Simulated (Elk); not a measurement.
**KBr: equation of state with LDA**

Crystal: KBr.

```
CELL_PARAMETERS angstrom
0.00000 3.30000 3.30000
3.30000 0.00000 3.30000
3.30000 3.30000 0.00000
ATOMIC_POSITIONS crystal
Br 0.50000 0.50000 0.50000
K 0.00000 0.00000 0.00000
```

| Property | Result |
| --- | --- |
| Program | Elk 11.2.3 (patched build) |
| Task | equation of state |
| Functional | LDA |
| Potentials or basis | APW+lo converged |
| rgkmax | 10 |
| k mesh | 7 × 7 × 7 |
| Occupations | fermi-dirac, width 0.05 eV |
| Spin | no spin polarisation |
| Local orbitals added to the species files | ["K d"] |
| Muffin-tin radii | Br 2.4, K 2.4 bohr |
| gmaxvr | 20 |
| lmaxapw | 10 |
| lmaxo | 8 |
| nrmtscf | 1.5 |
| nxlo | 2 |
| lorbcnd | yes |
| nempty | 8 |
| epspot | 1e-06 |
| epsengy | 1e-05 |
| maxscl | 120 |
| tforce | yes |

| Property | Result |
| --- | --- |
| Equilibrium volume | 32.34 Å³/atom (rough: see the caveat) |
| Bulk modulus | 20 GPa (rough) |

Energy against volume, from the lowest point:
```
volume (Å³/atom)  energy (meV/atom)
          33.781               0.00
          34.500               4.31
          35.218               9.96
          35.937              16.80
          36.656              24.67
          37.374              33.44
          38.093              42.98
```

All runs of the series together: 5.6 min on 2 threads of Arm Neoverse V2, on a shared host.

Caveat: the minimum lies near or beyond the end of the volumes run.
